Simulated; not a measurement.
## A run on TaO$_{2}$ that went wrong

The input below was meant for crystalline TaO$_{2}$, with PBE, plane waves and PAW.

```yaml
crystal:
  lattice:
    - [5.007146, 0.0, 0.0]
    - [0.0, 5.007146, 0.0]
    - [0.0, 0.0, 2.876101]
  atoms:
    - { symbol: Ta, position: [0.0, 0.0, 0.5] }
    - { symbol: Ta, position: [0.5, 0.5, 0.0] }
    - { symbol: O, position: [0.714724, 0.285276, 0.5] }
    - { symbol: O, position: [0.285276, 0.714724, 0.5] }
    - { symbol: O, position: [0.214724, 0.214724, 0.0] }
    - { symbol: O, position: [0.785276, 0.785276, 0.0] }
basis:
  ecutwfc: 420
kpoints:
  mp_grid: { grid: [8, 8, 12] }
hamiltonian:
  xc: pbe
scf:
  occupations: { method: gaussian, width: 0.1 }
  max_iter: 2
  convergence: { accept_max_iter: true }
  initial_density: { chi_scale: 0, normalization: atom }
output:
  forces: true
  stress: true
  eigenvalues: true
```

Command:

```bash
dft run input.yaml --threads 1 --pin off --max-ram 2560MiB --backend cpu --events-out ev --progress --plain --runs-dir out
```

From the log (HF is the Harris–Foulkes energy, dr2 the density residual in eV):

```text
Warning: output.stress: scf.convergence.accept_max_iter lets an SCF close with its threshold on dr2 unmet. What such a close leaves in the stress no threshold then bounds, and a free energy that looks settled does not show it. To mend it, remove scf.convergence.accept_max_iter
Pseudopotential: Ta, paw, valence charge 13, recommended cutoff 420 eV (normal)
Pseudopotential: O, paw, valence charge 6, recommended cutoff 420 eV (normal)
Crystal: 6 atoms, lattice volume = 72.108 Å³
Basis set: ecut = 420 eV, 1413 PW (Γ), exchange–correlation on 72×72×40 points (8 copies of the dense FFT grid, shifted against one another)
Bands: 31, of which v1, the nominal top of the filled ones, is band 25 counted from 1 (24 counted from 0)
Symmetry: 16 space group operations
Space group: P42/mnm (ITA 136), of the structure as read, at distance tolerance 4.2e-5 Å
k-points: 105 of 768
Initial density: superposition of atomic densities
SCF iter   1: HF=-22146.388756 eV  Δρ=1.83e-1  dr2=2.47e1
SCF iter   2: F=-22139.615497 eV  HF=-22139.860700 eV  Δρ=5.30e-2  dr2=1.04e0
stopped at the declared iteration budget: scf.max_iter = 2 spent with dr2 = 1.0e0 eV against the standard gate 1.0e-7 eV (scf.convergence.accept_max_iter; the run is reported unconverged — every observable carries the unconverged density's error)
SCF 1 stopped at its iteration budget after 2 iterations (unconverged): F = -22139.615497 eV  dr2 = 1.04e0
SCF stopped at the declared iteration budget after 2 iterations (unconverged)
Free energy (F): -22139.615497 eV
E sigma→0 (E₀):  -22139.608658 eV
Entropy (-TS):   -0.013677 eV (-2.279 meV/atom)
Fermi energy:    13.375197 eV
--- Forces (eV/Å), atoms counted from 1 ---
  atom   1  Ta     0.00000000    -0.00000000     0.00000000
  atom   2  Ta     0.00000000     0.00000000     0.00000000
  atom   3  O     -0.05608667     0.05608667     0.00000000
  atom   4  O      0.05608667    -0.05608667     0.00000000
  atom   5  O     -0.05608667    -0.05608667     0.00000000
  atom   6  O      0.05608667     0.05608667     0.00000000
--- Stress (GPa, compression-positive) ---
        2.363896       0.000000       0.000000
        0.000000       2.363896       0.000000
        0.000000       0.000000       1.225097
  P = ⅓ Tr σ = 1.9843 GPa (19.843 kbar)
```

**Question.** Which fault does the input hold?
A. No spin polarisation on a magnet
B. A smearing wider than the gap allows
C. A functional's name that the program doesn't know
D. An unconverged density accepted at the iteration limit
E. A cutoff meant in rydberg typed as eV

**Answer.** D. The numbers come from a density that isn't self-consistent. The cure is a higher limit and no acceptance.

The change to the input (which also takes the starting density of the reference run):

```diff
 scf:
-  max_iter: 2
-  convergence: { accept_max_iter: true }
-  initial_density: { chi_scale: 0, normalization: atom }
```

Result of the mended run: no gap, a largest force of 0.078 eV/Å.

The mended run took 24 s on 1 thread of Intel(R) Xeon(R) Processor @ 2.50GHz (Skylake/Cascade Lake), with other jobs on the host, peak memory 0.46 GiB.